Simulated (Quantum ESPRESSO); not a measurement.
## MoW under changes of volume

One of the cells (15.831 Å³/atom); the others are scaled copies at fixed shape and fractional positions:

```
CELL_PARAMETERS angstrom
1.57928 -2.23430 0.00000
1.57928 2.23430 0.00000
0.00000 0.00000 4.48659
ATOMIC_POSITIONS crystal
W 0.50000 0.50000 0.50000
Mo 0.00000 0.00000 0.00000
```

The cell comes from a database or a generator and needn't be the stable form of this composition.

```yaml
Program: Quantum ESPRESSO 7.5
Functional: PBEsol
Potentials_or_basis: GBRV 1.5 PBEsol
Cutoff: 762 eV
Density_cutoff: 6095 eV
k_mesh: 10 × 10 × 6
Occupations: fermi-dirac, width 0.05 eV
Spin: no spin polarisation
```

| volume (Å³/atom) | energy over the lowest point (meV/atom) | pressure (GPa) |
| --- | --- | --- |
| 14.881 | ? | ? |
| 15.198 | 6.57 | 6.6 |
| 15.515 | 0.00 | 0.1 |
| 15.831 | 5.68 | -5.8 |
| 16.148 | 22.36 | -11.0 |
| 16.465 | 48.91 | -15.8 |
| 16.781 | 84.32 | -20.0 |

Question: What does the run at 14.881 Å³/atom give?

Answer: Energy over the lowest point 26.71 meV/atom; pressure 13.8 GPa.

Worked out: A Birch-Murnaghan fit of order 3 (a polynomial in V^(-2/3)) to the other rows has its minimum at 15.52 Å³/atom with B0 = V·E''(V) = 302 GPa and B' = 4.2 at fixed shape and positions, which overstates the stiffness. It gives 26.73 meV/atom at 14.881 Å³/atom, against the run's 26.71, and -dE/dV = 13.9 GPa, against 13.8.

Energies are extrapolated to zero smearing.

Run times: 7 timed runs behind this (PBEsol single point; inputs of 2 atoms) took 44 to 57 s of wall time each (median 54 s), on 2 MPI ranks of Intel Xeon Platinum 8259CL (Skylake/Cascade Lake). Launch command: `OMP_NUM_THREADS=1 mpirun -n 2 pw.x -nk 2 -in pw.in > pw.out`. The hosts were shared with other jobs, which can slow a run.
